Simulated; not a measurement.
# Band structure of Na2Te

```xyz
3
Lattice="0.0000 3.6330 3.6330 3.6330 0.0000 3.6330 3.6330 3.6330 0.0000" Properties=species:S:1:pos:R:3 pbc="T T T"
Na    1.8165    1.8165    1.8165
Na    5.4495    5.4495    5.4495
Te    0.0000    0.0000    0.0000
```

Atom numbers follow the list: Na1, Na2, Te3.

Conventional cell: a = 7.266 Å, b = 7.266 Å, c = 7.266 Å, α = 90.00°, β = 90.00°, γ = 90.00°. Na (atom 1) has 4 Te at 3.15 Å as nearest neighbours. Te (atom 3) has 8 Na at 3.15 Å as nearest neighbours.

The cell is the one relaxed in the Materials Project (mp-2784), not relaxed further here; entries there can be hypothetical.

Spin–orbit coupling is left out, though it moves levels of the heavy atoms by tenths of an eV or more.

Method: DFT, LDA, all-electron LAPW, scalar-relativistic.

Sampling and basis: a Γ-centred 7×7×7 k mesh, Fermi–Dirac smearing of 0.01 eV, basis error target 1 meV/atom, no spin polarisation.

Points in fractions of the reciprocal vectors of this cell: Γ (0, 0, 0), X (0.5, 0, 0.5), U (0.625, 0.25, 0.625), K (0.375, 0.375, 0.75), L (0.5, 0.5, 0.5), W (0.5, 0.25, 0.75). The path joins them by straight lines in the order Γ–X–U–K–Γ–L–W–X; legs that retrace an earlier one aren't tabulated. Energies are in eV from the top of the valence band.

Q: Metal or insulator at this level of theory?

A: An insulator or semiconductor: gap 1.89 eV, direct at Γ.

Q: Tabulate bands 19 to 24, counted from the lowest band of the run, along the path.

A: 
| k (1/Å) | point | band 19 | band 20 | band 21 | band 22 | band 23 | band 24 |
| --- | --- | --- | --- | --- | --- | --- | --- |
| 0.00 | Γ | 0.00 | 0.00 | 0.00 | 1.89 | 5.65 | 5.65 |
| 0.22 |  | -0.48 | -0.11 | -0.11 | 2.56 | 5.27 | 5.92 |
| 0.43 |  | -1.14 | -0.34 | -0.34 | 3.42 | 4.63 | 5.59 |
| 0.65 |  | -1.57 | -0.54 | -0.54 | 3.17 | 4.17 | 6.58 |
| 0.86 | X | -1.72 | -0.61 | -0.61 | 2.92 | 4.00 | 7.63 |
| 0.94 |  | -1.71 | -0.66 | -0.60 | 2.98 | 4.07 | 7.54 |
| 1.02 |  | -1.66 | -0.79 | -0.58 | 3.12 | 4.26 | 7.30 |
| 1.09 |  | -1.58 | -0.97 | -0.54 | 3.31 | 4.56 | 6.99 |
| 1.17 | U | -1.47 | -1.14 | -0.48 | 3.51 | 4.89 | 6.66 |
| 1.30 |  | -1.42 | -1.17 | -0.53 | 3.79 | 5.03 | 6.05 |
| 1.44 |  | -1.41 | -1.13 | -0.60 | 4.11 | 4.94 | 5.77 |
| 1.57 |  | -1.42 | -1.17 | -0.53 | 3.79 | 5.03 | 6.05 |
| 1.70 | K | -1.47 | -1.14 | -0.48 | 3.51 | 4.89 | 6.66 |
| 1.93 |  | -1.47 | -1.03 | -0.28 | 4.19 | 4.82 | 5.77 |
| 2.16 |  | -1.26 | -0.51 | -0.10 | 3.67 | 5.25 | 5.31 |
| 2.39 |  | -0.58 | -0.13 | -0.02 | 2.59 | 5.40 | 5.81 |
| 2.62 | Γ | 0.00 | 0.00 | 0.00 | 1.89 | 5.65 | 5.65 |
| 2.80 |  | -0.46 | -0.03 | -0.03 | 2.39 | 5.50 | 5.77 |
| 2.99 |  | -1.17 | -0.11 | -0.11 | 3.08 | 5.47 | 5.77 |
| 3.18 |  | -1.68 | -0.17 | -0.17 | 3.31 | 5.51 | 5.51 |
| 3.37 | L | -1.87 | -0.20 | -0.20 | 3.33 | 5.40 | 5.40 |
| 3.52 |  | -1.81 | -0.41 | -0.24 | 3.63 | 4.91 | 5.59 |
| 3.67 |  | -1.64 | -0.81 | -0.38 | 4.27 | 4.40 | 6.10 |
| 3.82 |  | -1.41 | -1.13 | -0.60 | 4.11 | 4.94 | 5.77 |
| 3.98 | W | -1.25 | -1.25 | -0.75 | 4.03 | 5.60 | 5.61 |
| 4.09 |  | -1.45 | -1.04 | -0.73 | 3.77 | 4.99 | 5.98 |
| 4.19 |  | -1.60 | -0.83 | -0.68 | 3.35 | 4.47 | 6.76 |
| 4.30 |  | -1.69 | -0.67 | -0.64 | 3.03 | 4.13 | 7.44 |
| 4.41 | X | -1.72 | -0.61 | -0.61 | 2.92 | 4.00 | 7.63 |

Cost: the run behind this (3 atoms in its input) took 20 s on one thread (processor not recorded). Command: `dft run input.yaml --threads 1 --pin off --max-ram 4096MiB --backend cpu --events-out ev --progress --plain --runs-dir out`. The program was a development build.
